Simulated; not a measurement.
**Ga$_{8}$P$_{7}$: nudged elastic band, vacancy jump**

Computed with an electronic-structure code, DFT PBE, scalar-relativistic, plane waves, PAW. Cutoff 420 eV, Γ-centred 4×4×4 k-points, Gaussian smearing of 0.05 eV. No spin polarisation.

5 inner image(s), climbing default, force tolerance 0.05 eV/Å, at most 60 iterations, fixed cell.

It took 28 min on 4 threads of Arm Neoverse V2, with other jobs on the host, peak memory 4.3 GiB.

Command:
```bash
dft run input.yaml --threads 4 --pin off --max-ram 9216MiB --backend cpu --events-out ev --progress --plain --runs-dir out
```

Input:
```yaml
crystal:
  lattice:
    - [1.9405487314, -3.3611289973, 6.3938253833]
    - [1.9405487314, -3.3611289973, -6.3938253833]
    - [3.8810974627, 6.7222579946, 0.0]
  atoms:
    - { symbol: Ga, position: [0.9239102408, 0.4081917484, 0.3321019892] }
    - { symbol: Ga, position: [0.4189409695, 0.9167263887, 0.3356673582] }
    - { symbol: Ga, position: [0.9145996289, 0.4166561815, 0.8336647389] }
    - { symbol: Ga, position: [0.4170085574, 0.9190651099, 0.8336647389] }
    - { symbol: Ga, position: [0.8406986422, 0.8448717828, 0.1716247989] }
    - { symbol: Ga, position: [0.3267530161, 0.3309261567, 0.1716247989] }
    - { symbol: Ga, position: [0.8338951785, 0.8312195698, 0.6651147483] }
    - { symbol: Ga, position: [0.3226946596, 0.3330511588, 0.6557458184] }
    - { symbol: P, position: [0.6042232682, 0.7293674297, 0.333590698] }
    - { symbol: P, position: [0.1015123685, 0.2285653386, 0.8316471972] }
    - { symbol: P, position: [0.6030818586, 0.7301348288, 0.8316471972] }
    - { symbol: P, position: [0.5235005, 0.1472939922, 0.1698444274] }
    - { symbol: P, position: [0.0225504351, 0.6463439273, 0.1698444274] }
    - { symbol: P, position: [0.5162926935, 0.1494616323, 0.6657543259] }
    - { symbol: P, position: [0.022646486, 0.6424829181, 0.6651294041] }
basis:
  ecutwfc: 420
kpoints:
  mp_grid: { grid: [4, 4, 4] }
hamiltonian:
  xc: pbe
scf:
  occupations: { method: gaussian, width: 0.05 }
output:
  forces: true
neb:
  images: 5
  f_tol: 0.05
  max_iterations: 60
  order_check: false
  final_atoms:
    - { symbol: Ga, position: [0.9189410147, 0.4167263688, 0.3356673835] }
    - { symbol: Ga, position: [0.4239100737, 0.9081918749, 0.3321019486] }
    - { symbol: Ga, position: [0.9170085642, 0.4190650607, 0.8336647182] }
    - { symbol: Ga, position: [0.4145996575, 0.9166561541, 0.8336647182] }
    - { symbol: Ga, position: [0.8267529404, 0.8309261106, 0.1716248529] }
    - { symbol: Ga, position: [0.3406987424, 0.3448719125, 0.1716248529] }
    - { symbol: Ga, position: [0.8226946692, 0.8330511031, 0.6557457723] }
    - { symbol: Ga, position: [0.3338951698, 0.3312195976, 0.6651147674] }
    - { symbol: P, position: [0.1042232936, 0.2293674, 0.3335906936] }
    - { symbol: P, position: [0.1030818653, 0.2301347925, 0.8316472085] }
    - { symbol: P, position: [0.601512416, 0.7285653432, 0.8316472085] }
    - { symbol: P, position: [0.52255046, 0.1463439652, 0.1698443934] }
    - { symbol: P, position: [0.0235004282, 0.6472939334, 0.1698443934] }
    - { symbol: P, position: [0.5226464824, 0.1424829347, 0.6651294171] }
    - { symbol: P, position: [0.0162927258, 0.6494616123, 0.6657543381] }
```

Output (its end):
```
...
SCF iter   1: F=—  HF=-35557.301871 eV  |F-HF|=—  |Δ(HF+E_count)|=         —  Δρ=8.52e-4  dr2=1.46e-3  ethr=1.02e-6  ⟨swp⟩=3.0  Hψ=11333  notcnv=0
SCF iter   2: F=—  HF=-35557.301770 eV  |F-HF|=—  |Δ(HF+E_count)|=   1.01e-4  Δρ=2.30e-4  dr2=4.45e-4  ethr=1.02e-6  ⟨swp⟩=2.1  Hψ=5114  notcnv=0
SCF iter   3: F=—  HF=-35557.301723 eV  |F-HF|=—  |Δ(HF+E_count)|=   4.69e-5  Δρ=1.45e-4  dr2=2.83e-4  ethr=3.20e-7  ⟨swp⟩=2.6  Hψ=6020  notcnv=0
SCF iter   4: F=—  HF=-35557.301663 eV  |F-HF|=—  |Δ(HF+E_count)|=   6.02e-5  Δρ=6.32e-5  dr2=4.02e-5  ethr=2.03e-7  ⟨swp⟩=2.0  Hψ=3643  notcnv=0
SCF iter   5: F=—  HF=-35557.301600 eV  |F-HF|=—  |Δ(HF+E_count)|=   6.28e-5  Δρ=3.02e-5  dr2=9.64e-6  ethr=2.89e-8  ⟨swp⟩=2.2  Hψ=4232  notcnv=0
SCF iter   6: F=—  HF=-35557.301598 eV  |F-HF|=—  |Δ(HF+E_count)|=   1.99e-6  Δρ=1.38e-5  dr2=1.59e-6  ethr=6.93e-9  ⟨swp⟩=2.0  Hψ=5444  notcnv=0
SCF iter   7: F=—  HF=-35557.301598 eV  |F-HF|=—  |Δ(HF+E_count)|=   3.80e-7  Δρ=4.95e-6  dr2=1.53e-7  ethr=1.14e-9  ⟨swp⟩=2.1  Hψ=5474  notcnv=0
SCF iter   8: F=-35557.301598 eV  HF=-35557.301598 eV  |F-HF|=9.40e-9  |Δ(HF+E_count)|=   3.97e-9  Δρ=1.72e-6  dr2=1.99e-8  ethr=7.19e-11  ⟨swp⟩=5.0  Hψ=10467  notcnv=0
SCF 37 converged in 8 iterations: F = -35557.301598 eV  dr2 = 1.99e-8
NEB iter   7: max|band force component| = 4.816e-1 eV/Å  barrier→ = 1.8232 eV  barrier← = 1.8232 eV  CI = image 3  Δτ_max = 0.0520 Å  (40 SCF iters)
```

The calculation hadn't finished when its time ran out.

Last band, not converged:

| image | s (Å) | ΔE (eV) |
| --- | --- | --- |
| 0 | 0.000 | 0.000 |
| 1 | 0.836 | 0.414 |
| 2 | 1.671 | 1.402 |
| 3 | 2.507 | 1.823 |
| 4 | 3.343 | 1.402 |
| 5 | 4.179 | 0.414 |
| 6 | 5.014 | 0.000 |

Highest image over the start 1.823 eV, over the end 1.823 eV. The order of the saddle wasn't checked, and a path that keeps a symmetry can read too high.

By iteration:

```tsv
iteration	largest band force component (eV/Å)	highest image (eV)
1	54.465	22.560
2	27.282	10.869
3	13.158	5.395
4	6.304	3.190
5	2.682	2.269
6	0.798	1.877
7	0.482	1.823
```

Images of the last band (Å, true forces in eV/Å):

```xyz
15
Lattice="1.941 -3.361 6.394 1.941 -3.361 -6.394 3.881 6.722 0.000" Properties=species:S:1:pos:R:3:forces:R:3 pbc="T T T" image=0 dE_eV=0.0000
Ga    3.874   -2.245    3.297    0.003    0.002   -0.006
Ga    3.895   -2.233   -3.183   -0.001   -0.001    0.002
Ga    5.819    1.130    3.184    0.000    0.004   -0.002
Ga    5.828    1.113   -3.210    0.003   -0.002   -0.002
Ga    3.937   -4.512   -0.027    0.002   -0.002    0.001
Ga    1.942   -1.057   -0.027    0.000    0.003    0.001
Ga    5.813   -1.126    0.017   -0.002   -0.001   -0.002
Ga    3.818    2.204   -0.066    0.003    0.002   -0.004
P     3.883   -2.240   -0.800   -0.001    0.000    0.000
P     3.868    4.481   -0.812   -0.001   -0.004    0.002
P     5.815    1.109   -0.812   -0.004    0.001    0.002
P     1.961   -1.113    2.405    0.001   -0.003    0.002
P     1.957   -1.107   -3.988   -0.002    0.002    0.002
P     3.876    2.238    2.345   -0.002   -0.001    0.002
P     3.872    2.236   -3.963    0.001    0.000    0.001
15
Lattice="1.941 -3.361 6.394 1.941 -3.361 -6.394 3.881 6.722 0.000" Properties=species:S:1:pos:R:3:forces:R:3 pbc="T T T" image=1 dE_eV=0.4139
Ga    3.849   -2.304    3.199   -0.054    0.131    0.074
Ga    3.790   -2.141   -3.211    0.045    0.050   -0.140
Ga    5.792    1.097    3.195    0.044    0.082   -0.044
Ga    5.793    1.065   -3.124   -0.026    0.032   -0.016
Ga    4.238   -4.296   -0.248   -0.193    0.050    0.038
Ga    1.776   -1.316    0.169    0.026    0.129   -0.063
Ga    5.795   -0.962    0.050    0.162    0.132   -0.003
Ga    3.840    2.166   -0.043   -0.174    0.081   -0.071
P     3.782   -1.795   -0.868    0.231   -1.103    0.238
P     3.746    4.449   -0.790    0.084    0.170   -0.074
P     5.952    1.282   -0.758   -0.155   -0.081   -0.054
P     1.893   -1.098    2.510    0.023    0.018   -0.048
P     1.873   -1.120   -4.140    0.040    0.184    0.122
P     3.852    2.209    2.368   -0.005    0.075    0.033
P     3.863    2.204   -3.947   -0.049    0.051    0.009
15
Lattice="1.941 -3.361 6.394 1.941 -3.361 -6.394 3.881 6.722 0.000" Properties=species:S:1:pos:R:3:forces:R:3 pbc="T T T" image=2 dE_eV=1.4016
Ga    3.860   -2.357    3.092   -0.135    0.121   -0.113
Ga    3.739   -2.099   -3.137    0.125   -0.166   -0.230
Ga    5.748    1.086    3.234    0.022    0.098   -0.072
Ga    5.783    1.065   -3.097   -0.029   -0.010    0.031
Ga    4.374   -4.313   -0.280   -0.076   -0.083    0.014
Ga    1.734   -1.376    0.204   -0.198   -0.135    0.193
Ga    5.689   -0.964    0.048    0.517    0.056    0.141
Ga    3.888    2.132   -0.013   -0.089    0.138   -0.078
P     3.604   -1.036   -1.023    0.124   -0.516   -0.084
P     3.690    4.421   -0.759   -0.083    0.238    0.017
P     6.030    1.316   -0.736   -0.072   -0.028   -0.017
P     1.880   -1.098    2.545   -0.030    0.080    0.075
P     1.825   -1.181   -4.168   -0.056    0.120   -0.014
P     3.820    2.201    2.394   -0.055    0.064    0.100
P     3.845    2.203   -3.944    0.035    0.021    0.038
15
Lattice="1.941 -3.361 6.394 1.941 -3.361 -6.394 3.881 6.722 0.000" Properties=species:S:1:pos:R:3:forces:R:3 pbc="T T T" image=3 dE_eV=1.8232
Ga    3.906   -2.442    3.150   -0.081    0.169    0.003
Ga    3.719   -2.119   -3.244    0.105   -0.155    0.003
Ga    5.721    1.062    3.276    0.032    0.018   -0.129
Ga    5.779    1.096   -3.102   -0.040   -0.023    0.010
Ga    4.366   -4.201   -0.283   -0.109   -0.063    0.024
Ga    1.675   -1.274    0.167   -0.348   -0.201    0.372
Ga    5.620   -0.942    0.012    0.245   -0.043    0.077
Ga    3.935    1.977    0.012    0.085    0.234    0.077
P     3.377   -0.291   -0.965    0.148    0.086   -0.476
P     3.650    4.348   -0.733   -0.116   -0.067    0.114
P     6.134    1.301   -0.742    0.093    0.054   -0.077
P     1.900   -1.144    2.540    0.036    0.021    0.045
P     1.777   -1.215   -4.187   -0.123   -0.071   -0.111
P     3.812    2.205    2.427    0.008    0.070    0.034
P     3.815    2.199   -3.967    0.065   -0.028    0.034
15
Lattice="1.941 -3.361 6.394 1.941 -3.361 -6.394 3.881 6.722 0.000" Properties=species:S:1:pos:R:3:forces:R:3 pbc="T T T" image=4 dE_eV=1.4016
Ga    3.933   -2.435    3.257   -0.082    0.191   -0.230
Ga    3.770   -2.201   -3.302    0.038   -0.178   -0.113
Ga    5.756    1.074    3.234    0.096   -0.030   -0.072
Ga    5.754    1.115   -3.097   -0.023   -0.020    0.031
Ga    4.274   -4.138   -0.280   -0.110   -0.024    0.014
Ga    1.616   -1.172    0.204   -0.216   -0.104    0.193
Ga    5.731   -1.060   -0.013    0.075   -0.146   -0.078
Ga    3.950    2.048    0.048    0.307    0.420    0.141
P     2.846    0.278   -1.023   -0.385    0.365   -0.084
P     3.733    4.347   -0.759    0.165   -0.191    0.017
P     6.095    1.203   -0.736   -0.060   -0.049   -0.017
P     1.930   -1.184    2.545    0.055   -0.066    0.075
P     1.830   -1.190   -4.168    0.076   -0.108   -0.014
P     3.830    2.229    2.450    0.036    0.019    0.038
P     3.816    2.208   -4.000    0.028   -0.079    0.100
15
Lattice="1.941 -3.361 6.394 1.941 -3.361 -6.394 3.881 6.722 0.000" Properties=species:S:1:pos:R:3:forces:R:3 pbc="T T T" image=5 dE_eV=0.4139
Ga    3.922   -2.370    3.182    0.065    0.014   -0.140
Ga    3.810   -2.237   -3.195    0.087   -0.112    0.074
Ga    5.786    1.106    3.195    0.093   -0.003   -0.044
Ga    5.760    1.124   -3.124    0.015   -0.039   -0.016
Ga    4.220   -4.265   -0.248   -0.053   -0.193    0.038
Ga    1.689   -1.165    0.169    0.124   -0.042   -0.063
Ga    5.736   -1.119   -0.043   -0.017   -0.191   -0.071
Ga    4.004    2.139    0.050    0.195    0.074   -0.003
P     2.277    0.812   -0.868   -0.840    0.752    0.238
P     3.786    4.381   -0.790    0.189   -0.012   -0.074
P     6.027    1.152   -0.758   -0.148   -0.093   -0.054
P     1.936   -1.173    2.510    0.027    0.011   -0.048
P     1.908   -1.179   -4.140    0.180   -0.057    0.122
P     3.840    2.243    2.446    0.020   -0.068    0.009
P     3.839    2.231   -4.026    0.063   -0.042    0.033
15
Lattice="1.941 -3.361 6.394 1.941 -3.361 -6.394 3.881 6.722 0.000" Properties=species:S:1:pos:R:3:forces:R:3 pbc="T T T" image=6 dE_eV=0.0000
Ga    3.895   -2.233    3.211   -0.001   -0.001    0.002
Ga    3.874   -2.245   -3.096    0.003    0.002   -0.006
Ga    5.828    1.113    3.184    0.003   -0.002   -0.002
Ga    5.819    1.130   -3.210    0.000    0.004   -0.002
Ga    3.883   -4.418   -0.027    0.000    0.003    0.001
Ga    1.996   -1.151   -0.027    0.002   -0.002    0.001
Ga    5.758   -1.157   -0.066    0.003    0.002   -0.004
Ga    3.872    2.236    0.017   -0.002   -0.001   -0.002
P     1.942    1.121   -0.800   -0.001    0.000    0.000
P     3.874    4.471   -0.812   -0.004    0.001    0.002
P     5.809    1.120   -0.812   -0.001   -0.004    0.002
P     1.957   -1.107    2.405   -0.002    0.002    0.002
P     1.961   -1.113   -3.988    0.001   -0.003    0.002
P     3.872    2.236    2.431    0.001    0.000    0.001
P     3.876    2.238   -4.048   -0.002   -0.001    0.002
```